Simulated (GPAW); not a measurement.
Runs of GPAW 26.7.0 on Pt. The structure is hexagonal, space group P6_3/mmc (No. 194). The conventional cell has a = 2.761 Å, b = 2.761 Å, c = 4.792 Å, α = 90.00°, β = 90.00°, γ = 120.00°. Pt (site symmetry -6m2) is surrounded by 12 Pt at 2.76 to 2.88 Å. This isn't the form of Pt at room conditions, which is fcc.

| task | level | potentials or basis | cell | k mesh | band path | band points | optimizer | fmax | max steps | gap on the mesh (eV) | pressure (GPa) | relaxed volume (Å³/atom) |
| --- | --- | --- | --- | --- | --- | --- | --- | --- | --- | --- | --- | --- |
| band structure | PBEsol | PAW data sets generated in the run's folder for this functional, pw | as given | 9 × 9 × 5 | GMKGALHA,LM,KH | 60 | - | - | - | - | -11.2 | - |
| relaxation of cell and atoms | PBEsol | PAW data sets generated in the run's folder for this functional, pw | relaxed | 8 × 8 × 4 | - | - | BFGS | 0.02 eV/Å | 60 | none | 0.0 | 15.12 |
| relaxation of cell and atoms | PBEsol+D3(BJ) | PAW data sets generated in the run's folder for this functional, pw | relaxed | 8 × 8 × 4 | - | - | BFGS | 0.02 eV/Å | 60 | none | -0.1 | 14.71 |
| relaxation of cell and atoms | PBEsol+D4 | PAW data sets generated in the run's folder for this functional, pw | relaxed | 8 × 8 × 4 | - | - | BFGS | 0.02 eV/Å | 60 | none | -0.1 | (a) |
| relaxation of cell and atoms | PBEsol+D3 | PAW data sets generated in the run's folder for this functional, pw | relaxed | 8 × 8 × 4 | - | - | BFGS | 0.02 eV/Å | 60 | none | -0.1 | 14.71 |
| single point | PBEsol | PAW data sets generated in the run's folder for this functional, pw | as given | 11 × 11 × 6 | - | - | - | - | - | none | (b) | - |
| band structure | LDA | the program's PAW data sets (release 1.2.1) made for this functional, pw | as given | 9 × 9 × 5 | GMKGALHA,LM,KH | 60 | - | - | - | - | -16.7 | - |
| relaxation of cell and atoms | PBEsol+D3(BJ)+ATM | PAW data sets generated in the run's folder for this functional, pw | relaxed | 8 × 8 × 4 | - | - | BFGS | 0.02 eV/Å | 60 | none | 0.0 | 14.83 |

Alike in all rows: no spin polarisation; cutoff (eV) 600; smearing fermi-dirac 0.05 eV.

Q: Fill in the values left out.

A: (a) 14.90; (b) -10.7.

Caveats: the real-space grid changes only in steps as the cell moves (some runs); pairwise dispersion overbinds metals, which lowers pressure and volume (some runs).

A k mesh can miss the band edges, and the runs leave out spin-orbit coupling on Pt.

A gap of «none» marks a metal or a gap under the smearing width.

Not every run made on this cell is shown here.

Cost: 8 timed runs behind this (inputs of 2 atoms) took 34 s to 1.9 min of wall time each (median 93 s), on one thread of various Arm Neoverse and Intel Xeon processors. Of these: LDA band structure, 34 s; PBEsol single point, 38 s; PBEsol band structure, 38 s; PBEsol+D4 cell relaxation, 1.7 min; PBEsol+D3(BJ) cell relaxation, 1.8 min; PBEsol+D3 cell relaxation, 1.9 min. The times give a sense of scale, and aren't a controlled comparison. The hosts were shared with other jobs, which can slow a run.
